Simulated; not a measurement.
B on a Mg site in MgO, calculated

Level of theory: PBE, collinear spin where a state has unpaired electrons to hold, scalar-relativistic; plane waves to 420 eV (PAW set soft_2), k-mesh 2×2×2 shifted by half a step.

The relaxed host crystal (Kohn–Sham gap 4.46 eV over the whole zone):

```cif
data_structure
_symmetry_space_group_name_H-M 'P 1'
_symmetry_Int_Tables_number 1
_cell_length_a 3.0077
_cell_length_b 3.0077
_cell_length_c 3.0077
_cell_angle_alpha 60.000
_cell_angle_beta 60.000
_cell_angle_gamma 60.000
_cell_volume 19.24
loop_
_atom_site_label
_atom_site_type_symbol
_atom_site_fract_x
_atom_site_fract_y
_atom_site_fract_z
_atom_site_occupancy
Mg1 Mg 0.00000 0.00000 0.00000 1
O1 O 0.50000 0.50000 0.50000 1
```

Supercell of 32 atoms, rows of the matrix [[-1,3,-1],[3,-1,-1],[-1,-1,-1]] times the cell vectors; B on a Mg site at (0.000, 0.000, 0.000) in fractions of the cell above. Atoms are relaxed at the host's cell; charged cells sit in a uniform background.

Distances from the B atom (Å), by shell of the perfect crystal:

```
shell  perfect crystal  charge +1  charge 0
  6 O             2.13       1.89      2.11
```

| charge | moment of the cell (μB) | moment on B (μB) | gap of the cell on the mesh (eV) | carriers |
| --- | --- | --- | --- | --- |
| +1 | 0.00 | 0.00 | 5.08 | none in the bands |
| 0 | 1.00 | 0.40 | 0.71 | none in the bands |

On this mesh the host's own supercell has a gap of 5.90 eV.

Formation energy of the neutral defect: 7.78 eV, taking atoms from and to the elements' standard states (no corrections for gases), so it belongs to those chemical potentials alone.

Caveats: semilocal functionals make gaps too small, which shifts levels too; small supercell, so energies and levels can be off by tenths of an eV; the atoms kept the symmetry of the start, so a distorted state could lie lower; B is far smaller than the atom it replaces and is held at the site's centre by symmetry, which is probably a saddle, so distances and energy may not be the defect's.

Cost: 6 of the runs behind this took 0.74 to 16 s of wall time each (median 3.8 s), on 8 threads of Arm Neoverse V1. Among them: PBE cell relaxation (2 atoms), 1.8 s; PBE single point (32 atoms), 3 s; PBE phonon run, 4.7 s; PBE relaxation (2 runs, 32 atoms), 11 to 16 s each. Launch command: `dft run input.yaml --threads 8 --pin off --max-ram 16384MiB --backend cpu --events-out ev --progress --plain --runs-dir out`. Each time covers all that its run computed. The machines were shared, and the program was a development build.
